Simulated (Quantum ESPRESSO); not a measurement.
Crystal: GeS2.

```
Ge S
1.0
     3.48735    0.00000    0.00000
     0.00000    3.48735    0.00000
     0.00000    0.00000   11.38043
Ge S
2 4
Direct
  0.50000 0.50000 0.00000
  0.00000 0.00000 0.50000
  0.50000 0.00000 0.12346
  0.50000 0.00000 0.62346
  0.00000 0.50000 0.37654
  0.00000 0.50000 0.87654
```

Measurements of this composition are mostly on another form, of space group No. 14.

| Item | Value |
| --- | --- |
| Program | Quantum ESPRESSO 7.5 |
| Task | single point |
| Functional | PBE |
| Potentials or basis | SSSP 1.3 efficiency PBE |
| Cutoff | 748 eV |
| Density cutoff | 5987 eV |
| k mesh | 8 × 8 × 3 |
| Occupations | fermi-dirac, width 0.05 eV |
| Spin | no spin polarisation |

On this cell: pressure 2.4 GPa; largest force 0.305 eV/Å; band gap on the k mesh 1.14 eV, indirect (least direct gap 1.39 eV).

The same run follows on a disturbed copy (atoms moved at random, drawn with an rms of 0.05 Å):

```
Ge S
1.0
     3.48735    0.00000    0.00000
     0.00000    3.48735    0.00000
     0.00000    0.00000   11.38043
Ge S
2 4
Direct
  0.49437 0.50189 0.99834
  0.99925 0.98242 0.50303
  0.50265 0.00540 0.12594
  0.49769 0.00793 0.62623
  0.99382 0.49643 0.37595
  0.99470 0.51276 0.87797
```

What does the disturbed cell give?

The energy moves by +5.2 meV/atom; pressure 1.9 GPa; largest force 1.055 eV/Å; band gap on the k mesh 0.95 eV, indirect (least direct gap 1.24 eV).

Forces in eV/Å, atoms in the order of the input:
```
Ge   0.034  0.093  1.051
Ge  -0.062  0.399 -0.504
S   -0.047 -0.071 -0.292
S    0.036 -0.066  0.295
S    0.027 -0.329  0.206
S    0.012 -0.025 -0.756
```

Stress tensor (GPa, compression positive):
```
 2.77  0.01 -0.07
 0.01  0.97  0.37
-0.07  0.37  1.90
```

Caveats: an odd mesh through Γ misses points on the zone boundary, where band edges often lie; this functional lacks dispersion, which binds the layers, so the pressure and a relaxed spacing across them are unreliable (some runs).

Run times: of two timed runs behind this (PBE single point; inputs of 6 atoms), the shorter took 2.8 min of wall time and the longer 8.9 min, on one thread of Arm Neoverse V1. Launch command of the longer: `OMP_NUM_THREADS=1 pw.x -in pw.in > pw.out`. The hosts were shared with other jobs, which can slow a run.
